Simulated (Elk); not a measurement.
# Energy loss in HfOs (Pm-3m) at finite momentum

```
Hf Os
1.0
     3.23900    0.00000    0.00000
     0.00000    3.23900    0.00000
     0.00000    0.00000    3.23900
Hf Os
1 1
Direct
  0.00000 0.00000 0.00000
  0.50000 0.50000 0.50000
```

The conventional cell has a = 3.239 Å, b = 3.239 Å, c = 3.239 Å, α = 90.00°, β = 90.00°, γ = 90.00°. Hf (atom 1) is surrounded by 8 Os at 2.81 Å. Around Os (atom 2) lie 8 Hf at 2.81 Å.

Unless marked otherwise, the numbers come from PBEsol, all-electron APW+lo in Elk 11.2.3 with local patches, scalar-relativistic. k mesh 8×8×8, line width of 0.109 eV, RKmax 7.5. Cell and positions are as listed in the database, not relaxed. This phase needn't be the one found at ambient conditions.

Random-phase approximation with local fields up to 1.8 bohr⁻¹ and an energy cutoff (emaxrf) of 41 eV, q along [111], window to 30 eV, curves smoothed by a further Gaussian of 0.3 eV.

(1) Where does the highest loss peak inside the window lie at each momentum transfer?

(2) Tabulate −Im 1/ε(q, E).

## Answers

(1) 

| q (Å⁻¹) | peak (eV) | height |
| --- | --- | --- |
| 0.420 | 23.98 | 1.69 |
| 0.840 | 25.35 | 1.29 |
| 1.260 | 26.91 | 1.07 |

The highest peak can change from one feature to another as q grows.

(2) 

| E (eV) | q = 0.42 | q = 0.84 | q = 1.26 |
| --- | --- | --- | --- |
| 0.8 | 0.005 | 0.001 | 0.002 |
| 1.4 | 0.008 | 0.003 | 0.004 |
| 2.0 | 0.019 | 0.009 | 0.013 |
| 2.6 | 0.032 | 0.022 | 0.026 |
| 3.2 | 0.049 | 0.039 | 0.044 |
| 3.8 | 0.067 | 0.054 | 0.065 |
| 4.4 | 0.069 | 0.075 | 0.083 |
| 5.0 | 0.079 | 0.093 | 0.095 |
| 5.6 | 0.089 | 0.116 | 0.107 |
| 6.2 | 0.088 | 0.128 | 0.119 |
| 6.8 | 0.101 | 0.137 | 0.143 |
| 7.4 | 0.119 | 0.149 | 0.166 |
| 8.0 | 0.123 | 0.163 | 0.197 |
| 8.6 | 0.147 | 0.194 | 0.223 |
| 9.2 | 0.196 | 0.209 | 0.236 |
| 9.8 | 0.248 | 0.231 | 0.247 |
| 10.4 | 0.316 | 0.317 | 0.237 |
| 11.0 | 0.348 | 0.390 | 0.259 |
| 11.6 | 0.352 | 0.426 | 0.287 |
| 12.2 | 0.335 | 0.354 | 0.314 |
| 12.8 | 0.319 | 0.335 | 0.303 |
| 13.4 | 0.320 | 0.300 | 0.287 |
| 14.0 | 0.353 | 0.286 | 0.240 |
| 14.6 | 0.435 | 0.264 | 0.212 |
| 15.2 | 0.429 | 0.290 | 0.237 |
| 15.8 | 0.447 | 0.304 | 0.261 |
| 16.4 | 0.514 | 0.343 | 0.270 |
| 17.0 | 0.487 | 0.416 | 0.284 |
| 17.6 | 0.464 | 0.429 | 0.337 |
| 18.2 | 0.497 | 0.446 | 0.392 |
| 18.8 | 0.613 | 0.532 | 0.481 |
| 19.4 | 0.765 | 0.626 | 0.628 |
| 20.0 | 0.998 | 0.852 | 0.783 |
| 20.6 | 1.179 | 1.024 | 0.778 |
| 21.2 | 1.428 | 1.124 | 0.741 |
| 21.8 | 1.482 | 1.125 | 0.811 |
| 22.4 | 1.505 | 1.204 | 0.834 |
| 23.0 | 1.640 | 1.196 | 0.829 |
| 23.6 | 1.637 | 1.113 | 0.793 |
| 24.2 | 1.666 | 1.237 | 0.890 |
| 24.8 | 1.474 | 1.213 | 0.808 |
| 25.4 | 1.613 | 1.289 | 0.890 |
| 26.0 | 1.493 | 1.256 | 0.900 |
| 26.6 | 1.200 | 1.208 | 1.022 |
| 27.2 | 1.126 | 1.241 | 1.022 |
| 27.8 | 0.916 | 1.048 | 0.745 |
| 28.4 | 0.853 | 0.917 | 0.671 |
| 29.0 | 0.774 | 0.757 | 0.670 |
| 29.6 | 0.616 | 0.662 | 0.626 |

Limits of these numbers: no spin-orbit coupling on heavy atoms; this read-out of Elk was held against a second program or published values on a few crystals only; spectra summed at the mesh points alone; local fields cut at few waves; the k mesh is coarse, so small wiggles aren't features, and a higher peak can lie above the window.

Run times: 3 timed runs behind this (inputs of 2 atoms) took 5.8 to 5.9 min of wall time each, on one thread of Arm Neoverse V1. Launch command: `OMP_NUM_THREADS=1 elk`. The hosts were shared, so the times are rough.
